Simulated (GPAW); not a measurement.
HfB2:

```
CELL_PARAMETERS angstrom
3.14000 0.00000 0.00000
-1.57000 2.71932 0.00000
0.00000 0.00000 3.48000
ATOMIC_POSITIONS crystal
Hf 0.00000 0.00000 0.00000
B 0.66667 0.33333 0.50000
B 0.33333 0.66667 0.50000
```

- Program: GPAW 26.7.0
- Task: relaxation of cell and atoms
- Functional: PBEsol
- Dispersion: D4
- Potentials or basis: PAW data sets generated in the run's folder for this functional
- Cutoff: 800 eV
- Basis: pw
- k mesh: 7 × 7 × 6
- Occupations: fermi-dirac, width 0.05 eV
- Spin: no spin polarisation

At the start: pressure -6.7 GPa; volume 9.90 Å³/atom.

**Question.** Where does the relaxation end?

**Answer.** Over 6 steps the energy falls by 5.7 meV/atom and the volume is 9.65 Å³/atom (-2.6 %); space group P6/mmm (No. 191, to 0.05 Å).

The path:
```tsv
step	energy change (eV)	largest force (eV/Å)	pressure (GPa)	volume (Å³)
1	0.0000	0.0000	-6.72	29.71
2	-0.0066	0.0000	-5.27	29.54
3	-0.0165	0.0000	0.29	28.91
4	-0.0166	0.0000	0.15	28.93
5	-0.0171	0.0000	-0.18	28.95
6	-0.0171	0.0000	-0.07	28.94
```

Final structure:
```xyz
3
Lattice="3.1210 0.0000 0.0000 -1.5605 2.7029 0.0000 0.0000 0.0000 3.4306" Properties=species:S:1:pos:R:3 pbc="T T T"
Hf    0.0000    0.0000    0.0000
B     1.5605    0.9010    1.7153
B     0.0000    1.8019    1.7153
```

Caveat: the real-space grid changes only in steps as the cell moves; pairwise dispersion overbinds metals, which lowers pressure and volume.

Time and hardware: the PBEsol+D4 cell relaxation behind this (3 atoms in its input) needed 3 min of wall time on one thread of Arm Neoverse V1. The host was shared with other jobs, which can slow a run.
